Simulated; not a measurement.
# AlSiTe3: melt and quench

Aim: for AlSiTe3, follow a random packing through a hot liquid and a fast quench, and see what structure it leaves.

All numbers below are computed with an electronic-structure code (DFT PBE+D3(BJ), scalar-relativistic, plane waves, PAW).

2 further runs of the same task are left out: 2 set aside as unsound or not needed.

## 1. The structure to begin with

The cell holds 20 atoms (Al4Si4Te12): a = 8.415 Å, b = 8.362 Å, c = 8.636 Å, α = 91.09°, β = 90.42°, γ = 93.73°.

It is the last frame of an earlier stage of the same melt, run at 1580 K.

As a file:

```cif
data_structure
_symmetry_space_group_name_H-M 'P 1'
_symmetry_Int_Tables_number 1
_cell_length_a 8.4152
_cell_length_b 8.3623
_cell_length_c 8.6362
_cell_angle_alpha 91.087
_cell_angle_beta 90.418
_cell_angle_gamma 93.728
_cell_volume 606.31
loop_
_atom_site_label
_atom_site_type_symbol
_atom_site_fract_x
_atom_site_fract_y
_atom_site_fract_z
_atom_site_occupancy
Al1 Al 0.17175 0.76560 0.03973 1
Al2 Al 0.42435 0.89544 0.42202 1
Al3 Al 0.71829 0.39476 0.02276 1
Al4 Al 0.51038 0.54080 0.67931 1
Si1 Si 0.58820 0.14402 0.39842 1
Si2 Si 0.43184 0.73110 0.88353 1
Si3 Si 0.39128 0.21587 0.58096 1
Si4 Si 0.82622 0.05916 0.68603 1
Te1 Te 0.49348 0.13428 0.83389 1
Te2 Te 0.99747 0.03660 0.92268 1
Te3 Te 0.33944 0.02702 0.16202 1
Te4 Te 0.19720 0.75260 0.65752 1
Te5 Te 0.02701 0.71715 0.30884 1
Te6 Te 0.23205 0.46795 0.87614 1
Te7 Te 0.80325 0.37639 0.34249 1
Te8 Te 0.68801 0.72901 0.01616 1
Te9 Te 0.38381 0.51817 0.40629 1
Te10 Te 0.08908 0.18557 0.50169 1
Te11 Te 0.72209 0.83374 0.45583 1
Te12 Te 0.86714 0.42007 0.74857 1
```

## 2. Langevin stage at 880 K

One k point, a Fermi-Dirac width of 0.076 eV and a fixed cell.

Contents of input.yaml:

```yaml
crystal:
  lattice:
    - [8.410684, -0.273034, -0.032403]
    - [-0.273034, 8.357401, -0.08115]
    - [-0.032403, -0.08115, 8.635795]
  atoms:
    - { symbol: Al, position: [0.1717539874, 0.7656034632, 0.0397349334] }
    - { symbol: Al, position: [0.424352802, 0.8954409514, 0.4220238457] }
    - { symbol: Al, position: [0.7182904346, 0.3947592614, 0.0227572755] }
    - { symbol: Al, position: [0.5103842245, 0.5407958658, 0.6793114203] }
    - { symbol: Si, position: [0.5882012801, 0.1440231615, 0.3984178249] }
    - { symbol: Si, position: [0.4318446005, 0.7311046709, 0.8835298099] }
    - { symbol: Si, position: [0.3912757509, 0.215865777, 0.5809595455] }
    - { symbol: Si, position: [0.8262187911, 0.0591612286, 0.6860300122] }
    - { symbol: Te, position: [0.4934814103, 0.1342759946, 0.8338871383] }
    - { symbol: Te, position: [0.997466318, 0.0366039185, 0.9226770639] }
    - { symbol: Te, position: [0.339444105, 0.0270226232, 0.1620152802] }
    - { symbol: Te, position: [0.1972043308, 0.7525988742, 0.6575178779] }
    - { symbol: Te, position: [0.0270084894, 0.7171468577, 0.3088375566] }
    - { symbol: Te, position: [0.2320456798, 0.4679495067, 0.8761378626] }
    - { symbol: Te, position: [0.8032486457, 0.3763893124, 0.3424942533] }
    - { symbol: Te, position: [0.6880140392, 0.7290096907, 0.0161638321] }
    - { symbol: Te, position: [0.3838103976, 0.518174062, 0.4062935676] }
    - { symbol: Te, position: [0.0890842628, 0.1855730687, 0.5016884274] }
    - { symbol: Te, position: [0.7220861512, 0.8337400763, 0.4558269766] }
    - { symbol: Te, position: [0.8671426433, 0.4200714752, 0.7485723503] }
  symmetry: { detect: false }
basis:
  ecutwfc: 420
  xc_grid: 1
kpoints:
  mp_grid: { grid: [1, 1, 1], shift: [0.25, 0.25, 0.25] }
hamiltonian:
  xc: pbe
  dispersion: d3bj
scf:
  occupations: { method: fermi_dirac, width: 0.0758 }
  lower_state_search: "off"
  convergence: { dr2_threshold: 1.0e-05 }
output:
  forces: true
  stress: true
md:
  timestep: 3.0
  n_steps: 53
  ensemble: nvt_langevin
  friction: 0.03
  temperature: 880.0
  initial_velocities: maxwell_boltzmann
  seed: 15498
```

Launch:

```
$ dft run input.yaml --threads 2 --pin off --max-ram 5120MiB --backend cpu --events-out ev --progress --plain --runs-dir out
```

Output (excerpt; [...] marks lines left out):

```text
Warning: scf.convergence.dr2_threshold = 1e-5 eV is looser than this run's default, which is 1e-7 eV or tighter. The error in the forces grows as the threshold's square root, so leave the key out unless less accurate forces are enough
Warning: output.stress: scf.convergence.dr2_threshold = 1e-5 eV is looser than the 2e-9 eV advised for a printed stress (1e-10 eV for each atom of the cell: 20). What an SCF threshold leaves in a stress goes as its square root, and in the free energy as the threshold itself, and one [...]
Warning: RAYON_NUM_THREADS=2 ignored (pool sized by the plan → 2); use --threads N
[...]
Pseudopotentials: kind: paw
Pseudopotential: Al, paw, valence charge 3, recommended cutoff 420 eV (normal), Al.paw
Pseudopotential: Si, paw, valence charge 4, recommended cutoff 420 eV (normal), Si.paw
Pseudopotential: Te, paw, valence charge 16, recommended cutoff 420 eV (normal), Te.paw
Functional definition: PBE
[...]
Crystal: 20 atoms, lattice volume = 606.313 Å³
Basis set: ecut = 420 eV, 11821 PW (Γ)
Bands: 132, of which v1, the nominal top of the filled ones, is band 110 counted from 1 (109 counted from 0)
Symmetry: 1 space group operations
k-points: 1
[...]
SCF iter   1: F=—  HF=-88455.730993 eV  |F-HF|=—  |Δ(HF+E_count)|=         —  Δρ=4.90e-3  dr2=4.87e-1  ethr=1.77e-3  ⟨swp⟩=7.0  Hψ=543  notcnv=0  defer=1
[...]
WARN: dispersion: an atom stands within reach of a switch of its C6 between two reference coordination numbers of its element: through that C6 alone, e_disp changes by 0.025 eV or more while the distances to its neighbours run over a stretch of 0.05 Å that contains this geometry (sites [...]
md step     0: t =     0.00 fs  T =   836.0 K  F+E_penalty+E_count = -88455.64509511 eV  E_kin = 2.161227 eV  P_inst = -1.2651 GPa  (7 SCF iters)
[...]
md step     1: t =     3.00 fs  T =   982.3 K  F+E_penalty+E_count = -88455.71269996 eV  E_kin = 2.539529 eV  P_inst = -1.2158 GPa  (5 SCF iters)
[...]
SCF iter   5: F=-88455.742639 eV  HF=-88455.742642 eV  |F-HF|=2.93e-6  |Δ(HF+E_count)|=   6.76e-6  Δρ=1.63e-5  dr2=3.89e-6  ethr=4.55e-9  ⟨swp⟩=5.0  Hψ=417  notcnv=0
```

## 3. The output, continued: Langevin dynamics at 880 K from the last frame before

The log, continued (excerpt; [...] marks lines left out):

```text
WARN: dispersion: an atom stands within reach of a switch of its C6 between two reference coordination numbers of its element: through that C6 alone, e_disp changes by 0.025 eV or more while the distances to its neighbours run over a stretch of 0.05 Å that contains this geometry (sites [...]
md step     2: t =     6.00 fs  T =   890.9 K  F+E_penalty+E_count = -88455.74263931 eV  E_kin = 2.303115 eV  P_inst = -1.2386 GPa  (5 SCF iters)
[...]
md step    15: t =    45.00 fs  T =  1252.1 K  F+E_penalty+E_count = -88456.84776143 eV  E_kin = 3.236857 eV  P_inst = -2.3230 GPa  (4 SCF iters, 3 dispersion substeps)
[...]
md step    28: t =    84.00 fs  T =  1014.3 K  F+E_penalty+E_count = -88456.64369195 eV  E_kin = 2.622078 eV  P_inst = -2.3920 GPa  (4 SCF iters, 3 dispersion substeps)
[...]
md step    41: t =   123.00 fs  T =   813.8 K  F+E_penalty+E_count = -88456.54170972 eV  E_kin = 2.103815 eV  P_inst = -2.0081 GPa  (4 SCF iters, 3 dispersion substeps)
[...]
md step    53: t =   159.00 fs  T =   674.8 K  F+E_penalty+E_count = -88456.95896890 eV  E_kin = 1.744411 eV  P_inst = -2.6465 GPa  (5 SCF iters, 3 dispersion substeps)
SCF converged after 5 iterations
Free energy (F): -88456.958969 eV
[...]
E sigma→0 (E₀):  -88456.890002 eV
Entropy (-TS):   -0.137934 eV (-6.897 meV/atom)
Fermi energy:    7.220168 eV
[...]
--- Forces (eV/Å), atoms counted from 1 ---
  atom   1  Al     0.03942789     0.10394503    -0.40005378
  atom   2  Al     0.14405106    -1.33927336     0.36836455
  atom   3  Al    -0.36051909     0.28770523    -0.65465948
  atom   4  Al    -0.32446323    -0.27164443     0.11592505
  atom   5  Si    -0.25838787    -0.08507573     0.42630398
  atom   6  Si     0.49591230     0.10105990    -0.55922081
  atom   7  Si     0.83072154     0.89652125     0.12250978
  atom   8  Si    -0.00277607    -0.27345590     0.42060246
[...]
--- Stress (GPa, compression-positive) ---
       -2.854540      -0.760340      -1.785732
       -0.760340      -2.507766      -0.287857
       -1.785732      -0.287857      -3.499123
  P = ⅓ Tr σ = -2.9538 GPa (-29.538 kbar)
--- MD trajectory: 53 steps, t = 0.0 → 159.0 fs ---
  final state: T = 674.8 K   F+E_penalty+E_count = -88456.95896890 eV   E_kin = 1.744411 eV
```

It took 3.3 min on 2 threads of Arm Neoverse V2, shared host; peak memory 0.78 GiB.

## 4. Frames and traces

The trajectory, every 3 steps (energies from step 0); msd is the mean square displacement from the start, the centre of mass held:

```csv
time (fs),T (K),potential energy change (meV/atom),pressure (GPa),msd Al (Å²),msd Si (Å²),msd Te (Å²)
0.0,836,0.0,-1.3,0.000,0.000,0.000
9.0,953,-6.9,-1.2,0.006,0.005,0.001
18.0,1333,-19.9,-1.3,0.032,0.019,0.005
27.0,1272,-32.8,-1.7,0.086,0.032,0.012
36.0,1191,-48.7,-2.0,0.149,0.049,0.021
45.0,1252,-60.1,-2.3,0.199,0.076,0.031
54.0,1077,-58.5,-2.6,0.237,0.108,0.045
63.0,925,-52.4,-2.6,0.247,0.131,0.058
72.0,1101,-49.6,-2.5,0.256,0.159,0.071
81.0,1041,-49.4,-2.4,0.256,0.183,0.085
90.0,915,-47.7,-2.4,0.255,0.206,0.096
99.0,990,-44.8,-2.3,0.268,0.222,0.103
108.0,869,-43.1,-2.2,0.282,0.229,0.110
117.0,722,-42.2,-2.1,0.293,0.218,0.119
126.0,990,-48.4,-1.9,0.278,0.222,0.124
135.0,752,-59.2,-2.1,0.267,0.226,0.127
144.0,744,-66.8,-2.4,0.252,0.225,0.126
153.0,890,-68.9,-2.6,0.208,0.230,0.123
159.0,675,-65.7,-2.6,0.184,0.240,0.122
```

time (fs), T (K) and a bar:
```
      0.0        836 #######
      6.0        891 #########
     15.0       1208 #######################
     21.0       1174 ######################
     27.0       1272 ##########################
     36.0       1191 #######################
     42.0       1050 ################
     48.0       1358 ##############################
     54.0       1077 ##################
     63.0        925 ###########
     69.0       1032 ################
     75.0       1209 #######################
     84.0       1014 ###############
     90.0        915 ###########
     96.0       1012 ###############
    105.0        764 ####
    111.0        948 ############
    117.0        722 ##
    123.0        814 ######
    132.0        722 ##
    138.0        778 #####
    144.0        744 ###
    153.0        890 #########
    159.0        675
```

Pair distribution over the second half of the run:

```
r (Å)  g Te–Te  g Al–Te  g Si–Te
 0.68     0.00     0.00     0.00
 0.84     0.00     0.00     0.00
 1.00     0.00     0.00     0.00
 1.16     0.00     0.00     0.00
 1.32     0.00     0.00     0.00
 1.48     0.00     0.00     0.00
 1.64     0.00     0.00     0.00
 1.80     0.00     0.00     0.00
 1.96     0.00     0.00     0.00
 2.12     0.00     0.00     0.00
 2.28     0.00     0.00     0.00
 2.44     0.00     0.26     0.55
 2.60     0.00     2.89     3.26
 2.76     0.00     3.84     4.05
 2.92     0.00     3.04     1.37
 3.08     0.98     0.95     0.85
 3.24     1.32     1.43     0.47
 3.40     1.90     1.17     0.49
 3.56     1.52     0.50     0.86
 3.72     2.03     0.30     0.95
 3.88     1.27     1.01     0.69
 4.04     1.33     1.00     0.89
```

First peaks of g(r) (not always the tallest), and, where a minimum follows, the mean number of second-named atoms round a first-named one up to the next minimum:

```csv
pair,peak (Å),height,minimum (Å),neighbours
Te–Te,3.40,1.9,-,-
Al–Te,2.76,3.8,3.64,4.8
Si–Te,2.68,4.4,3.32,3.2
```

## 5. Snapshots as a file

Positions (Å) and forces (eV/Å):

```xyz
20
Lattice="8.411 -0.273 -0.032 -0.273 8.357 -0.081 -0.032 -0.081 8.636" Properties=species:S:1:pos:R:3:forces:R:3 pbc="T T T" time_fs=33.0 T=1136 dE=-0.8756
Al    1.110    6.160    0.187    0.199    0.646   -0.756
Al    2.851    7.271    3.697    0.236   -0.496    0.123
Al    5.820    3.321   -0.011   -0.096   -0.418    0.184
Al    4.179    3.967    5.707    0.654    0.128    0.647
Si    4.984    0.962    3.290   -0.684   -0.735   -0.075
Si    3.568    5.874    7.305   -0.151   -0.548   -0.357
Si    3.114    1.523    4.882    0.794    0.506   -0.078
Si    6.906    0.285    6.005   -0.230    0.614   -0.713
Te    4.009    0.938    7.296    0.282   -0.141    0.212
Te    8.459    0.160    7.952    0.449   -0.590    1.158
Te    2.824   -0.007    1.423    0.290    0.377    0.160
Te    1.456    6.179    5.700   -0.574    0.626    0.141
Te    0.054    5.906    2.560    0.488   -0.336    0.229
Te    1.747    3.737    7.619    0.623   -0.477    0.776
Te    6.607    2.892    2.686    0.066    0.262   -0.792
Te    5.730    5.963    0.064    0.287    0.390    0.273
Te    2.965    4.178    3.449   -0.252   -0.559   -0.794
Te    0.680    1.471    4.317   -0.279   -0.209   -0.336
Te    5.867    6.795    3.834   -1.038    1.128    0.483
Te    7.207    3.209    6.418   -1.061   -0.169   -0.486
20
Lattice="8.411 -0.273 -0.032 -0.273 8.357 -0.081 -0.032 -0.081 8.636" Properties=species:S:1:pos:R:3:forces:R:3 pbc="T T T" time_fs=63.0 T=925 dE=-1.0483
Al    1.166    6.119   -0.035    0.013    0.558    0.077
Al    2.695    7.349    3.725    0.039   -1.227    0.983
Al    5.618    3.256   -0.084    0.356   -0.120    0.231
Al    4.286    3.847    5.829   -0.124   -0.167   -0.447
Si    5.005    0.682    3.252   -0.922    2.026   -0.963
Si    3.644    5.843    7.190    0.066   -0.382    0.264
Si    3.160    1.428    4.750    0.683    0.992    0.523
Si    6.984    0.511    5.844    0.451    0.370    0.629
Te    4.055    0.935    7.338    0.130   -0.203   -0.288
Te    8.559    0.217    8.079   -0.504   -0.389    0.031
Te    2.777   -0.122    1.511    0.454    0.782   -1.212
Te    1.415    6.208    5.734   -0.507    0.216    0.149
Te    0.123    5.817    2.555    0.542   -0.328   -0.233
Te    1.698    3.557    7.718    0.712   -0.103    0.387
Te    6.640    2.934    2.630   -0.711   -0.400   -0.655
Te    5.835    5.952    0.085    0.005    0.196   -0.056
Te    2.872    4.201    3.379    0.201   -0.496    0.105
Te    0.646    1.457    4.199   -0.076    0.116   -0.165
Te    5.895    7.029    3.771    0.205   -1.383    0.720
Te    7.169    3.240    6.341   -1.015   -0.061   -0.080
20
Lattice="8.411 -0.273 -0.032 -0.273 8.357 -0.081 -0.032 -0.081 8.636" Properties=species:S:1:pos:R:3:forces:R:3 pbc="T T T" time_fs=96.0 T=1012 dE=-0.9098
Al    1.237    6.242   -0.146   -0.209   -0.249    0.177
Al    2.677    7.273    3.780    0.410   -0.902    0.786
Al    5.801    3.254   -0.022    0.046    0.031   -0.202
Al    4.283    3.722    5.825   -0.217   -0.394   -0.495
Si    4.718    0.926    3.151    1.386   -0.131   -1.483
Si    3.707    5.651    7.166   -0.542   -0.035    0.279
Si    3.284    1.437    4.786   -0.954    0.866    1.634
Si    6.999    0.759    5.494    0.351   -1.229    1.086
Te    4.155    0.877    7.349   -0.107    0.090   -0.245
Te    8.605    0.199    8.120   -0.728   -0.116   -0.361
Te    2.675   -0.212    1.514    0.543    0.967   -0.886
Te    1.332    6.199    5.787   -0.151   -0.061   -0.461
Te    0.223    5.670    2.536    0.271    0.092   -0.292
Te    1.603    3.477    7.717    0.757    0.312    0.389
Te    6.700    2.989    2.619   -0.723   -0.268   -0.738
Te    5.798    6.003    0.019    0.332   -0.117    0.201
Te    2.910    4.168    3.314    0.044   -0.200    0.159
Te    0.623    1.455    4.003    0.842    0.252   -0.195
Te    5.879    7.133    3.696   -0.631    0.169    0.266
Te    7.095    3.220    6.173   -0.721    0.923    0.381
20
Lattice="8.411 -0.273 -0.032 -0.273 8.357 -0.081 -0.032 -0.081 8.636" Properties=species:S:1:pos:R:3:forces:R:3 pbc="T T T" time_fs=126.0 T=990 dE=-0.9683
Al    1.180    6.278   -0.209   -0.487   -0.533    0.278
Al    2.758    7.322    3.855    0.597   -0.384   -0.086
Al    6.032    3.429    0.144   -0.238   -0.570   -0.871
Al    4.349    3.762    5.770   -0.375   -0.170   -0.513
Si    4.768    1.154    2.932   -0.390   -0.445    0.247
Si    3.471    5.503    7.237    0.133   -0.280    0.141
Si    3.209    1.575    4.964    0.237    0.038   -0.258
Si    7.140    0.774    5.490   -0.125   -1.115    1.317
Te    4.170    0.822    7.304   -0.095    0.175   -0.098
Te    8.605    0.179    8.142   -0.776   -0.035   -0.438
Te    2.586   -0.271    1.426    0.828    0.863    0.226
Te    1.344    6.209    5.777   -0.231   -0.072   -0.887
Te    0.266    5.641    2.507    0.272    0.194   -0.438
Te    1.597    3.471    7.656    0.569    0.288    0.623
Te    6.781    2.936    2.616   -0.298    0.453   -0.606
Te    5.775    5.956   -0.083    0.003    0.754    0.190
Te    3.006    4.229    3.206    0.009    0.032    0.327
Te    0.646    1.437    3.956    1.441    0.092   -0.078
Te    5.797    7.247    3.640   -0.556    0.324    0.273
Te    7.033    3.297    6.067   -0.520    0.391    0.653
20
Lattice="8.411 -0.273 -0.032 -0.273 8.357 -0.081 -0.032 -0.081 8.636" Properties=species:S:1:pos:R:3:forces:R:3 pbc="T T T" time_fs=159.0 T=675 dE=-1.3139
Al    0.952    6.207   -0.156    0.039    0.104   -0.400
Al    3.053    7.340    3.756    0.144   -1.339    0.368
Al    6.129    3.393    0.073   -0.361    0.288   -0.655
Al    4.310    3.889    5.552   -0.324   -0.272    0.116
Si    4.735    1.108    2.862   -0.258   -0.085    0.426
Si    3.347    5.454    7.315    0.496    0.101   -0.559
Si    3.131    1.296    4.918    0.831    0.897    0.123
Si    7.259    0.723    5.737   -0.003   -0.273    0.421
Te    4.197    0.773    7.269   -0.107    0.285   -0.320
Te    8.556    0.126    8.144   -0.684    0.147   -0.352
Te    2.604   -0.191    1.459    0.653    0.255   -0.248
Te    1.314    6.248    5.611    0.460    0.121   -0.012
Te    0.330    5.624    2.426   -0.236    0.254   -0.039
Te    1.556    3.574    7.628    0.258   -0.422    0.716
Te    6.858    2.856    2.598   -0.588    0.500   -0.800
Te    5.748    6.081   -0.131   -0.212   -0.335    0.104
Te    3.030    4.277    3.219    0.207   -0.309   -0.128
Te    0.704    1.368    3.922    0.539    0.054    0.601
Te    5.813    7.234    3.595   -0.247    0.259    0.245
Te    7.053    3.401    6.044   -0.607   -0.232    0.391
```

## 6. The stages side by side

Means over the second half of each stage, earlier sessions' stages included (the first, hottest stages at a lower cutoff are left out); the pressure holds its kinetic part:

| thermostat (K) | duration (fs) | mean T (K) | mean P (GPa) | mean potential energy over the last stage (meV/atom) | largest msd at the end (Å²) | wall time |
| --- | --- | --- | --- | --- | --- | --- |
| 2200 | 231 | 1716 | 0.8 | 77 | 0.70 | 5 min |
| 1580 | 168 | 1767 | -1.5 | 52 | 0.66 | 3.5 min |
| 880 | 159 | 867 | -2.3 | 0 | 0.23 | 3.3 min |

## 7. What came out

```
                               quantity                           value
                          880 K: length                53 steps of 3 fs
880 K: temperature, first and last step                   836 and 675 K
        880 K: temperature, second half  mean 867 K, from 663 to 1041 K
```

In words: Against a set 880 K the second half averages 867 K with a spread of 109 K (in equilibrium 20 atoms would scatter by about 161 K, over a far longer run). The thermostat is lowered by 1320 K within 327 fs (some 4×10^15 K/s), far faster than any real quench. In the hottest stage of the table the atoms move only 0.70 Å² in mean square, too little to forget where they started, so this is no equilibrated liquid. A run of 159 fs with 20 atoms shows the motion but fixes no equilibrium value. Spin-orbit coupling is left out for Te. Near these geometries the D3 coefficients change with coordination, as the log warns; steps in energy, slope or pressure can stem from that.
